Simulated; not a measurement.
## RbCl: levels along high-symmetry lines

```
Rb Cl
1.0
     3.74200    0.00000    0.00000
     0.00000    3.74200    0.00000
     0.00000    0.00000    3.74200
Rb Cl
1 1
Direct
  0.00000 0.00000 0.00000
  0.50000 0.50000 0.50000
```

Atom numbers follow the list: Rb1, Cl2.

The conventional cell has a = 3.742 Å, b = 3.742 Å, c = 3.742 Å, α = 90.00°, β = 90.00°, γ = 90.00°. Rb (atom 1) has 8 Cl at 3.24 Å as nearest neighbours. Cl (atom 2) has 8 Rb at 3.24 Å as nearest neighbours.

The cell comes from COD entry 1011313, which wasn't checked; take it as a given geometry.

Level of theory: DFT, PBE, all-electron LAPW, scalar-relativistic.

Sampling and basis: a Γ-centred 7×7×7 k mesh, Fermi–Dirac smearing of 0.02 eV, basis error target 0.25 meV/atom, no spin polarisation.

Points in fractions of the reciprocal vectors of this cell: Γ (0, 0, 0), X (0, 0.5, 0), M (0.5, 0.5, 0), R (0.5, 0.5, 0.5). The path joins them by straight lines in the order Γ–X–M–Γ–R–X–R–M; legs that retrace an earlier one aren't tabulated. Energies are in eV from the top of the valence band.

Q: Is there a gap, and where are the band edges?

A: 5.75 eV, indirect from M (0.5, 0.5, 0) to Γ (the direct gap is only 0.06 eV larger).

Q: List the levels between -14 and 6 eV at the symmetry points.

A: 
Γ: -12.64, -8.17 (×3), -0.06 (×3), 5.75
X: -12.73, -8.40, -8.05 (×2), -1.87, -0.28 (×2)
M: -12.37, -8.87 (×2), -7.97, -0.91 (×2), 0.00
R: -12.19, -8.64 (×3), -1.59 (×3)

Kohn–Sham gaps of semilocal functionals usually fall short of measured ones.

The run behind this (2 atoms in its input) needed 7.9 s (wall time) on one thread (processor not recorded). The program was a development build.
